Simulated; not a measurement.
**MoPt3 under changes of volume**

One of the cells (15.610 Å³/atom); the others are scaled copies at fixed shape and fractional positions:

```xyz
4
Lattice="2.7929 0.0000 0.0000 0.0000 4.5647 0.0000 0.0000 0.0000 4.8978" Properties=species:S:1:pos:R:3 pbc="T T T"
Pt    0.0000    2.2823    4.1489
Pt    1.3964    0.0000    3.2152
Pt    1.3964    2.2823    1.6553
Mo    0.0000    0.0000    0.7761
```

The cell comes from a database or a generator and needn't be the stable form of this composition.

| Quantity | Value |
| --- | --- |
| Program | unnamed code |
| Functional | PBEsol |
| Potentials or basis | all-electron LAPW, scalar-relativistic |
| Cutoff | 272 eV (chosen from the basis error) |
| Basis error allowed | 0.001 eV/atom |
| k mesh | 9 × 6 × 6 |
| Occupations | fermi-dirac, width 0.05 eV |
| Spin | no spin polarisation |

| volume (Å³/atom) | energy over the lowest point (meV/atom) | pressure (GPa) | largest force (eV/Å) |
| --- | --- | --- | --- |
| 14.673 | ? | ? | ? |
| 14.986 | 0.00 | 0.1 | 0.119 |
| 15.298 | 5.63 | -5.7 | 0.089 |
| 15.610 | 21.90 | -10.8 | 0.060 |
| 15.922 | 47.53 | -15.3 | 0.061 |
| 16.234 | 81.39 | -19.2 | 0.094 |
| 16.547 | 122.45 | -22.7 | 0.137 |

Task: What does the run at 14.673 Å³/atom give?

Result: Energy over the lowest point 6.44 meV/atom; pressure 6.7 GPa; largest force 0.164 eV/Å.

Worked out: A Birch-Murnaghan fit of order 3 (a polynomial in V^(-2/3)) to the other rows has its minimum at 14.99 Å³/atom with B0 = V·E''(V) = 300 GPa and B' = 5.4 at fixed shape and positions, which overstates the stiffness. It gives 6.64 meV/atom at 14.673 Å³/atom, against the run's 6.44, and -dE/dV = 6.8 GPa, against 6.7.

Energies are extrapolated to zero smearing.

Timing: 7 timed runs behind this (PBEsol single point; inputs of 4 atoms) needed 93 s to 1.7 min of wall time each (median 94 s), on 2 threads of Intel Xeon 6975P-C (Granite Rapids). Launch command: `dft run input.yaml --threads 2 --pin off --max-ram 8192MiB --backend cpu --events-out ev --progress --plain --runs-dir out`. The hosts were shared, so the times are rough. The program was a development build.
